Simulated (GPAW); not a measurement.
Crystal: Ag.

```
CELL_PARAMETERS angstrom
0.00000 2.04275 2.04275
2.04275 0.00000 2.04275
2.04275 2.04275 0.00000
ATOMIC_POSITIONS crystal
Ag 0.00000 0.00000 0.00000
```

- Program: GPAW 26.7.0
- Task: relaxation of cell and atoms
- Functional: BLYP
- Potentials or basis: PAW data sets generated in the run's folder for this functional
- Cutoff: 600 eV
- Basis: pw
- k mesh: 11 × 11 × 11
- Occupations: fermi-dirac, width 0.05 eV
- Spin: no spin polarisation

At the start: pressure 11.9 GPa; volume 17.05 Å³/atom.

Q: Where does the relaxation end?

A: Over 4 steps the energy falls by 73.6 meV/atom and the volume is 19.26 Å³/atom (+13.0 %); space group Fm-3m (No. 225, to 0.05 Å).

Step by step:
```tsv
step	energy change (eV)	largest force (eV/Å)	pressure (GPa)	volume (Å³)
1	0.0000	0.0000	11.95	17.05
2	-0.0517	0.0000	5.73	18.00
3	-0.0728	0.0000	0.92	19.04
4	-0.0736	0.0000	0.10	19.26
```

Final structure:
```
Ag
1.0
     0.00000    2.12747    2.12747
     2.12747    0.00000    2.12747
     2.12747    2.12747    0.00000
Ag
1
Cartesian
  0.0000 0.0000 0.0000
```

Caveat: the real-space grid changes only in steps as the cell moves; the volume moved by +13 % from the deposited cell, more than functionals usually miss.

Timing: the BLYP cell relaxation behind this took 41 s on one thread of Arm Neoverse V2. The host was shared with other jobs, which can slow a run.
